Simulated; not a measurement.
Crystal: InBi.

```
CELL_PARAMETERS angstrom
4.95890 0.00000 0.00000
0.00000 4.95890 0.00000
0.00000 0.00000 4.83960
ATOMIC_POSITIONS crystal
Bi 0.50000 0.00000 0.60820
Bi 0.00000 0.50000 0.39180
In 0.50000 0.50000 0.00000
In 0.00000 0.00000 0.00000
```

```yaml
Program: an electronic-structure code
Task: relaxation of cell and atoms
Functional: PBEsol
Dispersion: D3(BJ)
Potentials_or_basis: built-in PAW
Cutoff: "420 eV (not typed: the program's choice for these potentials)"
k_mesh: 6 × 6 × 6
Occupations: fermi-dirac, width 0.05 eV
Spin: no spin polarisation
```

At the start: volume 29.75 Å³/atom.

How do energy, volume and symmetry change on relaxing?

It ends after 8 steps and the volume is 27.44 Å³/atom (-7.8 %); space group P4/nmm (No. 129, to 0.05 Å).

The path:
| step | energy change (eV) | largest force (eV/Å) | volume (Å³) |
| --- | --- | --- | --- |
| 1 | 0.0000 | 0.0207 | 119.01 |
| 2 | -0.0849 | 0.1527 | 108.31 |
| 3 | -0.0969 | 0.0450 | 110.72 |
| 4 | -0.1001 | 0.0190 | 110.24 |
| 5 | -0.1006 | 0.0241 | 109.38 |
| 6 | -0.1017 | 0.0139 | 109.90 |
| 7 | -0.1019 | 0.0024 | 109.75 |
| 8 | -0.1000 | 0.0024 | 109.75 |

Final structure:
```
CELL_PARAMETERS angstrom
4.86394 0.00000 0.00000
0.00000 4.86394 0.00000
0.00000 0.00000 4.63909
ATOMIC_POSITIONS crystal
Bi 0.50000 0.00000 0.58675
Bi 0.00000 0.50000 0.41325
In 0.50000 0.50000 0.00000
In 0.00000 0.00000 0.00000
```

Caveat: the plane-wave basis is chosen anew once the cell has moved, so the energies of steps on either side of that aren't comparable; the PAW data sets come from PBE, with cores solved anew for the run's functional, which leaves a small shift of forces and pressure.

Run time: the PBEsol+D3(BJ) cell relaxation behind this (4 atoms in its input) needed 23 s of wall time on 2 threads of AMD EPYC 7B13 (Zen 3), with a peak memory of 0.53 GiB. Launch command: `dft run input.yaml --threads 2 --pin off --max-ram 5120MiB --backend cpu --events-out ev --progress --plain --runs-dir out`. The host was shared, and the program was a development build.
